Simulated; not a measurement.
AlH₃ — 27Al NMR of the central transition

Cell: a computed structure from the Materials Project (it need not be an observed phase), atoms as given.

```cif
data_AlH3
_symmetry_space_group_name_H-M 'Pnnm'
_symmetry_Int_Tables_number 58
_cell_length_a 5.3791
_cell_length_b 7.3404
_cell_length_c 5.7477
_cell_angle_alpha 90.000
_cell_angle_beta 90.000
_cell_angle_gamma 90.000
loop_
_atom_site_label
_atom_site_type_symbol
_atom_site_symmetry_multiplicity
_atom_site_Wyckoff_symbol
_atom_site_fract_x
_atom_site_fract_y
_atom_site_fract_z
Al1 Al 4 g 0.7122 0.9143 0.0000
Al4 Al 2 c 0.5000 0.0000 0.5000
H7 H 8 h 0.2972 0.0840 0.2984
H8 H 4 g 0.5982 0.1379 0.0000
H9 H 4 g 0.3257 0.8009 0.5000
H16 H 2 a 0.0000 0.0000 0.0000
```

One atom of each set is listed.

Level of theory: DFT, PBE, plane waves and PAW, scalar-relativistic, 420 eV cutoff, Γ-centred 5×4×5 k-points, Fermi–Dirac smearing 0.02 eV.

27Al has I = 5/2 and Q = 146.6 mb (Pyykkö 2018); at 9.4 T its Larmor frequency is ν₀ = 104.4 MHz. Only the quadrupole interaction is simulated: positions count from each site's isotropic chemical shift, and J coupling is left out, as are shift anisotropy and dipolar coupling, which fast spinning averages.

Question: What does the 27Al spectrum (fast magic-angle spinning) show for each site?

Answer: 

| site | first shell | C_Q (MHz) | η | P_Q (MHz) | δ_QIS (ppm) | breadth (kHz) |
| --- | --- | --- | --- | --- | --- | --- |
| Al1 | 6 H at 1.67–1.75 Å | -2.77 | 0.55 | 2.91 | -4.66 | 1.13 |
| Al4 | 6 H at 1.71–1.74 Å | 3.48 | 0.16 | 3.49 | -6.72 | 1.57 |

δ_QIS = −(ν_Q²/30ν₀²)[I(I+1) − 3/4](1 + η²/3) × 10⁶ ppm with ν_Q = 3|C_Q|/[2I(2I−1)]; it falls as 1/B₀² in ppm, and the breadth as 1/B₀ in kHz.

Cost: the run behind this (24 atoms in its input) needed 21 s of wall time on one thread of AMD EPYC 7R13 (Zen 3). The command was `dft run input.yaml --threads 1 --pin off --max-ram 2560MiB --backend cpu --events-out ev --progress --plain --runs-dir out`. The host was shared with other jobs. The program was a development build.
